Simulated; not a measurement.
Ti4P3: pressure against volume

A database entry relaxed whole under r2SCAN (I-43d):

```xyz
14
Lattice="-3.7074 3.7074 3.7074 3.7074 -3.7074 3.7074 3.7074 3.7074 -3.7074" Properties=species:S:1:pos:R:3 pbc="T T T"
Ti    0.5122    0.5122    0.5122
Ti   -1.3415    1.3415    5.0489
Ti   -0.5122    3.1952    0.5122
Ti    5.0489   -1.3415    1.3415
Ti    0.5122   -0.5122    3.1952
Ti    2.3659    2.3659    2.3659
Ti    3.1952    0.5122   -0.5122
Ti    1.3415    5.0489   -1.3415
P     2.7806    0.0000    1.8537
P     1.8537    2.7806    0.0000
P     0.9269    0.0000    5.5611
P     5.5611    0.9269    0.0000
P     0.0000    1.8537    2.7806
P     0.0000    5.5611    0.9269
```

The cell was scaled uniformly, its shape held, and the atoms relaxed at each volume with plane-wave PAW DFT (r2SCAN, 500 eV, 7×7×7 Γ-centred mesh, fermi-dirac occupations of width 0.100 eV; no spin, no spin-orbit coupling). One row is withheld.

```json
{"volume (Å³/atom)": "13.686", "energy over the lowest (meV/atom)": "27.9", "pressure (GPa)": "11.09"}
{"volume (Å³/atom)": "13.977", "energy over the lowest (meV/atom)": "?", "pressure (GPa)": "?"}
{"volume (Å³/atom)": "14.268", "energy over the lowest (meV/atom)": "2.7", "pressure (GPa)": "3.33"}
{"volume (Å³/atom)": "14.560", "energy over the lowest (meV/atom)": "0.0", "pressure (GPa)": "0.00"}
{"volume (Å³/atom)": "14.851", "energy over the lowest (meV/atom)": "3.0", "pressure (GPa)": "-3.00"}
{"volume (Å³/atom)": "15.142", "energy over the lowest (meV/atom)": "11.2", "pressure (GPa)": "-5.68"}
{"volume (Å³/atom)": "15.433", "energy over the lowest (meV/atom)": "23.9", "pressure (GPa)": "-8.09"}
```

Problem. Fit the pressures of the other rows to the third-order Birch-Murnaghan form.

Solution. With f = [(V₀/V)^(2/3) − 1]/2 and P = 3B₀f(1 + 2f)^(5/2)[1 + 3(B₀′ − 4)f/2], least squares gives V₀ = 14.56 Å³ an atom, B₀ = 157 GPa and B₀′ = 4.2; the rows miss the fit by 0.02 GPa. The slope of the energies differs from these pressures by 0.16 GPa, since they are taken to zero smearing while pressures follow the free energy.

Problem. What does the withheld row hold?

Solution. The fit gives 7.00 GPa at 13.977 Å³; the run gave 7.00 GPa and 11.8 meV an atom.

Caveats: the shape of the cell was held; 0 K, fixed nuclei; the symmetry was kept, and this need not be the phase that is stable at 0 K; one mesh for all volumes; pressure is positive in compression.

Time and hardware: 8 timed runs behind this (inputs of 14 atoms) needed 64 s to 1.7 min of wall time each (median 81 s), on 4 threads of Arm Neoverse V2 or Intel Xeon Platinum 8259CL (Skylake/Cascade Lake). Launch command: `dft run input.yaml --threads 4 --pin off --max-ram 10240MiB --backend cpu --events-out ev --progress --plain --runs-dir out`. The hosts were shared with other jobs. The program was a development build.
